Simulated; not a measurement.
Computed with an electronic-structure code, DFT LDA, scalar-relativistic, plane waves, PAW. Cutoff 420 eV, Γ-centred k meshes of 810 to 3888 points, fixed occupations in insulators, in metals Fermi–Dirac smearing of 0.15 eV (Gaussian, 0.2 eV, where magnetic), spin where moments survive. Values of metals depend on mesh and smearing. Spin–orbit coupling is left out. Each crystal stands at its own equilibrium volume, in the symmetry named.

**Question.** Order these crystals by the highest optical frequency at Γ (without the LO field), lowest first.
A. CdAu (Pm-3m, 2 atoms in the cell, 17.7 Å³/atom, Cd next to 8 Au)
B. FeNi (P4/mmm, 2 atoms in the cell, 10.3 Å³/atom, Fe next to 4 Fe and 8 Ni)
C. GaAs (F-43m, 2 atoms in the cell, 22.0 Å³/atom, Ga next to 4 As)
D. Zr3Cu4Si2 (P-62m, 9 atoms in the cell, 14.7 Å³/atom, Si next to 3 Cu and 6 Zr)
E. BAs (F-43m, 2 atoms in the cell, 13.2 Å³/atom, B next to 4 As)

**Answer.** A (128 cm⁻¹), C (269 cm⁻¹), B (303 cm⁻¹), D (390 cm⁻¹), E (700 cm⁻¹).

Time and hardware: 5 timed runs behind this (LDA phonon) took 41 s to 13 min of wall time each (median 2.1 min), on 1 to 4 threads of various Arm Neoverse and Intel Xeon processors (where recorded). Some hosts were shared with other jobs. The program was a development build.
